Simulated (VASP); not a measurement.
AgAu:

```
CELL_PARAMETERS angstrom
2.93517 0.00000 0.00000
-1.46758 2.54193 0.00000
0.00000 0.00000 4.69691
ATOMIC_POSITIONS crystal
Au 0.66667 0.33333 0.00000
Ag 0.00000 0.00000 0.50000
```

The cell comes from a database or a generator and needn't be the stable form of this composition.

- Program: VASP 6.6.1
- Task: relaxation of cell and atoms
- Functional: LDA
- Potentials or basis: VASP PAW LDA potentials, release 64 (Au, Ag)
- Cutoff: 600 eV
- k mesh: 8 × 8 × 6
- Occupations: fermi-dirac, width 0.05 eV
- Spin: no spin polarisation

At the start: pressure -8.9 GPa; volume 17.52 Å³/atom.

Question: Where does the relaxation end?

Answer: Over 6 steps the energy falls by 35.7 meV/atom and the volume is 16.35 Å³/atom (-6.7 %); space group P-6m2 (No. 187, to 0.05 Å).

Step by step:
```csv
step,energy change (eV),largest force (eV/Å),pressure (GPa),volume (Å³)
1,0.0000,0.0000,-8.95,35.04
2,0.0362,0.0000,15.54,30.31
3,-0.0705,0.0000,-0.18,32.76
4,-0.0706,0.0000,0.02,32.71
5,-0.0714,0.0000,0.05,32.70
6,-0.0714,0.0000,0.06,32.70
```

Final structure:
```xyz
2
Lattice="2.8583 0.0000 0.0000 -1.4291 2.4753 0.0000 0.0000 0.0000 4.6212" Properties=species:S:1:pos:R:3 pbc="T T T"
Au    1.4291    0.8251    0.0000
Ag    0.0000    0.0000    2.3106
```

Run time: the LDA cell relaxation behind this (2 atoms in its input) needed 68 s (wall time) on one MPI rank of AMD EPYC 7R13 (Zen 3). Command: `mpirun -np 1 vasp_std > vasp.out`. The host was shared, so the time is rough.
